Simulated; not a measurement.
Runs of the program on CrB2. The structure is hexagonal, space group P6/mmm (No. 191). Conventional cell: a = 2.970 Å, b = 2.970 Å, c = 3.070 Å, α = 90.00°, β = 90.00°, γ = 120.00°. Cr (site symmetry 6/mmm) has 12 B at 2.30 Å as nearest neighbours. B (site symmetry -6m2) is surrounded by 3 B at 1.71 Å.

```tsv
task	level	spin	fixed moment (μB)	k mesh	cutoff (eV)	points for each segment of the path	mesh quality	gap on the mesh (eV)	pressure (GPa)	moment (μB)
band structure	HSE06	collinear, ferromagnetic start	-	6 × 6 × 5	420	4	coarse	none	3.5	2.30
single point	r2SCAN0	collinear, ferromagnetic start	-	6 × 6 × 5	500	-	coarse	none	3.1	(b)
single point	PBE	collinear, ferromagnetic start	3.8	9 × 9 × 7	420	-	not flagged	-	36.4	3.80
band structure	r2SCAN	collinear, ferromagnetic start	-	6 × 6 × 5	500	14	coarse	none	-0.9	1.87
single point	PBE	collinear, ferromagnetic start	3.0	9 × 9 × 7	420	-	not flagged	-	19.2	3.00
single point	PBE	collinear, ferromagnetic start	6.0	9 × 9 × 7	420	-	not flagged	-	91.0	6.00
single point	PBE	collinear, ferromagnetic start	2.2	9 × 9 × 7	420	-	not flagged	-	(c)	2.20
single point	PBE	collinear, program default start	0.0	9 × 9 × 7	420	-	not flagged	-	-8.7	0.00
single point	PBE0	collinear, ferromagnetic start	-	6 × 6 × 5	420	-	coarse	none	3.1	2.30
band structure	PBEsol	collinear, ferromagnetic start	-	6 × 6 × 5	420	14	coarse	none	-10.7	1.29
single point	PBE	collinear, ferromagnetic start	1.5	9 × 9 × 7	420	-	not flagged	-	(a)	1.50
single point	PBE	collinear, ferromagnetic start	0.8	9 × 9 × 7	420	-	not flagged	-	-6.5	0.80
```

Alike in all rows: potentials or basis built-in PAW; cell as given; smearing fermi-dirac 0.05 eV.

Question: Estimate the missing entries.

Answer: (a) -2.4; (b) 2.31; (c) 5.4.

Caveats: some runs use coarse meshes; a cell with one magnetic atom can't hold antiferromagnetic order, which such compounds often take (some runs); the thresholds are loose for stress (some runs); the total moment is fixed, so each spin has its own Fermi level (some runs); the PAW data sets come from PBE, with cores solved anew for the run's functional, which leaves a small shift of forces and pressure (some runs); the magnetic or orbital state may not be the lowest (some runs); the pressure on the cell as given is tens of GPa (some runs).

A gap of «none» marks a metal or a gap under the smearing width.

Wall-clock times with 3 atoms in the input: PBE single point (7 runs), 0.78 to 2.3 s each; PBEsol band structure, 2.2 s; r2SCAN band structure, 4.7 s; r2SCAN0 single point, 42 s; PBE0 single point, 44 s; HSE06 band structure, 3.2 min. They ran on 2 threads of Arm Neoverse V2. Launch command: `dft run input.yaml --threads 2 --pin off --max-ram 5632MiB --backend cpu --events-out ev --progress --plain --runs-dir out`. This isn't a like-for-like benchmark. The hosts were shared with other jobs. The program was a development build.
